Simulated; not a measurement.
Single points with r2SCAN, PAW, spin-restricted, at the geometries given.

Task: Which of them gave these results: gap on the mesh 4.84 eV, pressure 4.2 GPa, largest force 0.86 eV/Å, largest positive Bader charge +1.19 e?
A.
Ba2CaOsO6 (500 eV, 7×7×7 mesh on the cell that ran, as a rule the primitive one, fermi-dirac 0.1 eV)
```
Ba Ca Os O
1.0
     0.00000    4.21184    4.21184
     4.21184    0.00000    4.21184
     4.21184    4.21184    0.00000
Ba Ca Os O
2 1 1 6
Direct
  0.25000 0.25000 0.25000
  0.75000 0.75000 0.75000
  0.50000 0.50000 0.50000
  0.00000 0.00000 0.00000
  0.76700 0.23300 0.23300
  0.23300 0.76700 0.23300
  0.23300 0.76700 0.76700
  0.76700 0.23300 0.76700
  0.23300 0.23300 0.76700
  0.76700 0.76700 0.23300
```
B.
CsCdCl3 (500 eV, 4×4×4 mesh on the cell that ran, as a rule the primitive one, fermi-dirac 0.0593 eV)
```
Cl Cd Cs
1.0
     7.34725    0.00000    0.00000
    -3.67362    6.36291    0.00000
     0.00000    0.00000    6.04274
Cl Cd Cs
6 2 2
Direct
  0.16110 0.83890 0.25000
  0.32220 0.16110 0.75000
  0.16110 0.32220 0.25000
  0.83890 0.16110 0.75000
  0.67780 0.83890 0.25000
  0.83890 0.67780 0.75000
  0.00000 0.00000 0.00000
  0.00000 0.00000 0.50000
  0.33330 0.66670 0.75000
  0.66660 0.33330 0.25000
```
C.
YN (500 eV, 12×12×12 mesh on the cell that ran, as a rule the primitive one, fermi-dirac 0.1 eV)
```
Y N
1.0
     0.00000    2.47121    2.47121
     2.47121    0.00000    2.47121
     2.47121    2.47121    0.00000
Y N
1 1
Cartesian
  0.0000 0.0000 0.0000
  2.4712 2.4712 2.4712
```

Result: B. The others gave YN: gap 0.63 eV, -4.6 GPa; Ba2CaOsO6: no gap, -5.4 GPa.

Origins: CsCdCl3, a known structure type with other elements, at an estimated volume; YN, a known structure type with other elements, at an estimated volume; Ba2CaOsO6, a database entry at a rescaled volume. Caveats for one or more cells: many states at the Fermi level without spin polarisation, so a magnetic state may lie lower; the Fermi level lies in a narrow band between gaps, which spin or distortion may split; correlation that this level lacks may open a gap in such a compound.

Cost: 3 timed runs behind this (inputs of 2 to 10 atoms) needed 14 s to 2.4 min of wall time each, on one thread (processor not recorded). The program was a development build.
